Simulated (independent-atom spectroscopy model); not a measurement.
# RbInMo₂O₈: electron backscattering and penetration

Material: RbInMo₂O₈, density 3.867 g/cm³ (from a cell in the Crystallography Open Database). Monte Carlo simulation with 6000 electron tracks, free-atom Dirac elastic cross sections and the Joy-Luo stopping power; no straggling, secondaries or channelling.

Input settings:

```yaml
task: "sem"
elements: ["Rb", "In", "Mo", "O"]
counts: [1, 1, 2, 8]
density: 3.867   # g/cm^3
beam_energy: [2, 10, 25]   # keV
tilt: 45   # deg
```

Beam tilt 45° from the normal.

```csv
beam (keV),backscatter coefficient,mean exit energy / beam energy,depth holding 99 % of tracks (nm),median deposition depth (nm),radius holding 90 % of exits (nm)
2,0.37,0.70,60,16,35
10,0.40,0.74,710,200,440
25,0.42,0.75,3200,920,1900
```

Run: 1.2 s of CPU time on 1 thread of Intel(R) Xeon(R) Processor @ 2.60GHz (shared host), peak memory 0.87 GiB.
